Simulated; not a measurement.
Space group Pm-3m (No. 221). a = 3.149 Å, b = 3.149 Å, c = 3.149 Å, α = 90.00°, β = 90.00°, γ = 90.00°
| atom | site | symmetry | x | y | z |
| --- | --- | --- | --- | --- | --- |
| Ni | 1b | m-3m | 0.5000 | 0.5000 | 0.5000 |
| Hg | 1a | m-3m | 0.0000 | 0.0000 | 0.0000 |

Equation of state of this NiHg structure (not necessarily the ground state), with shape and atoms relaxed at each volume where symmetry leaves them free. It has no gap at any of these volumes. The calculation used DFT PBE, scalar-relativistic, plane waves, PAW.

Cutoff 420 eV; k points 14×14×14 on the computed 2-atom cell (Γ-centred); Gaussian smearing, width 0.10 eV; no spin polarisation.

```
V (Å³/atom) E − E(largest V) (meV/atom) P (GPa)
     13.742                        63.66    22.11
     14.211                        10.01    14.90
     14.679                       -24.46     8.95
     15.148                       -43.13     4.04
     15.616                       -48.77     0.00
     16.085                       -43.66    -3.34
     16.553                       -29.69    -6.08
     17.178                         0.00    -8.97
```

Task: Fit a third-order Birch–Murnaghan equation to E(V).

Result: V0 = 15.61 Å³/atom, B0 = 122 GPa, B0' = 5.4.

Spin-orbit coupling is left out, which matters for the bands of heavy elements. Spin polarisation was left out, and a magnetic state may lie lower.

Cost: 8 runs of about 3.7 core-minutes in all, on Arm Neoverse V1 (shared hosts).